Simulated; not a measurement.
Convergence test, ScTe

These are results of an electronic-structure code, DFT PBEsol, scalar-relativistic, plane waves, PAW, not measurements.

```cif
data_structure
_symmetry_space_group_name_H-M 'P 1'
_symmetry_Int_Tables_number 1
_cell_length_a 4.1220
_cell_length_b 4.1220
_cell_length_c 6.7350
_cell_angle_alpha 90.000
_cell_angle_beta 90.000
_cell_angle_gamma 120.000
_cell_volume 99.10
loop_
_atom_site_label
_atom_site_type_symbol
_atom_site_fract_x
_atom_site_fract_y
_atom_site_fract_z
_atom_site_occupancy
Sc1 Sc 0.00000 0.00000 0.00000 1
Sc2 Sc 0.00000 0.00000 0.50000 1
Te1 Te 0.33333 0.66667 0.25000 1
Te2 Te 0.66667 0.33333 0.75000 1
```

```json
{"Γ-centred k-mesh": "12×12×6", "occupation rule": "Gaussian smearing, 0.1 eV", "spin treatment": "unpolarised", "valence charge of the PAW sets": "Sc 11, Te 16"}
```

The atoms are held and the plane-wave cutoff is swept. Energies are extrapolated to zero smearing and count from the reference run, 500 eV. The cell isn't necessarily relaxed at this level. Spin–orbit coupling is left out. Pressure is positive in compression and holds a correction for the finite cutoff (Pulay stress).

**Question.** Tried: 250, 300, 350, 420, 500 eV. From which plane-wave cutoff on does the energy per atom stay within 100, 10 and 1 meV of the reference?

**Answer.** 300 for 100 meV, 350 for 10 meV, 420 for 1 meV. The reference itself isn't shown to be converged.

```
cutoff (eV)  ΔE (meV/atom) P (GPa) plane waves at Γ
        250            569     0.25               893
        300           42.9    -0.26              1141
        350           2.12    -0.20              1473
        420           0.57    -0.20              1943
        500           0.00    -0.20              2539
```

Cost: 5 timed runs behind this (PBEsol single point; inputs of 4 atoms) needed 2.5 to 7.5 s of wall time each (median 4.4 s), on 2 threads (processor not recorded). The program was a development build.
